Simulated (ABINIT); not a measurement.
Runs of ABINIT 10.8.3 (patched build) on NbB2. Symmetry: P6/mmm, No. 191, hexagonal system. Conventional cell: a = 3.086 Å, b = 3.086 Å, c = 3.306 Å, α = 90.00°, β = 90.00°, γ = 120.00°. Nb (site symmetry 6/mmm) has 12 B at 2.43 Å as nearest neighbours. Around B (site symmetry -6m2) lie 3 B at 1.78 Å. 

```tsv
task	level	potentials or basis	k mesh	cutoff (eV)	share of exact exchange	most SCF steps	fine-grid cutoff	mesh quality	gap on the mesh (eV)	pressure (GPa)
single point	HSE06	SPMS NC PBE v1.0	4 × 4 × 3	707	0.5	60	-	coarse	none	(d)
single point	HSE06	SPMS NC PBE v1.0	4 × 4 × 3	707	0.05	60	-	coarse	none	6.7
single point	HSE06	SPMS NC PBE v1.0	4 × 4 × 3	707	0.35	60	-	coarse	none	-0.9
band structure	BLYP	JTH PAW PBE v2.0	10 × 10 × 8	517	-	-	1034.03 eV	not flagged	none	14.6
band structure	TB-mBJ	JTH PAW PBE v2.0	10 × 10 × 8	517	-	-	1034.03 eV	not flagged	none	-
single point	HSE06	SPMS NC PBE v1.0	4 × 4 × 3	707	0.25	60	-	coarse	none	(a)
single point	HSE06	SPMS NC PBE v1.0	4 × 4 × 3	707	0.15	60	-	coarse	none	(c)
band structure	PBEsol	JTH PAW PBE v2.0	10 × 10 × 8	517	-	-	1034.03 eV	not flagged	none	(b)
band structure	SCAN	JTH PAW PBE v2.0	10 × 10 × 8	517	-	-	1034.03 eV	not flagged	none	2.5
band structure	AM05	JTH PAW PBE v2.0	10 × 10 × 8	517	-	-	1034.03 eV	not flagged	none	-1.1
band structure	r2SCAN	JTH PAW PBE v2.0	10 × 10 × 8	517	-	-	1034.03 eV	not flagged	none	4.3
band structure	LDA	JTH PAW PBE v2.0	10 × 10 × 8	517	-	-	1034.03 eV	not flagged	none	-5.0
```

Alike in all rows: no spin polarisation; cell as given; smearing fermi-dirac 0.05 eV.

Fill in the values left out.

(a) 1.6; (b) 0.2; (c) 4.2; (d) -4.4.

Caveats: some runs use coarse meshes; the PAW data sets were made with another functional, which shifts forces and pressure a little (some runs); the atomic spheres overlap (some runs); exact exchange is summed on a coarse mesh, which widens gaps by tenths of an eV (some runs); Libxc's HSE differs a little from that of other programs (some runs); the potentials were made for another functional, which shifts forces and pressure (some runs); the constant c of TB-mBJ comes from the pseudo density here, which moves gaps by up to 0.3 eV between sets of potentials (some runs).

A k mesh can miss the band edges, and the runs leave out spin-orbit coupling on Nb.

A gap of «none» marks a metal or a gap under the smearing width.

Cost: 12 timed runs behind this (inputs of 3 atoms) took 32 s to 6.5 min of wall time each (median 2.3 min), on 1 to 4 threads or MPI ranks of Arm Neoverse V1 or Arm Neoverse V2. Of these: LDA band structure, 32 s on one thread; BLYP band structure, 38 s on one thread; PBEsol band structure, 41 s on one thread; r2SCAN band structure, 1.9 min on one thread; TB-mBJ band structure, 4.4 min on one thread; HSE06 single point (5 runs), 2.6 to 6.5 min each on 4 MPI ranks. Launch command of the longest: `mpirun --bind-to none -np 4 abinit run.abi > log 2>&1`. This isn't a like-for-like benchmark. The hosts were shared with other jobs.
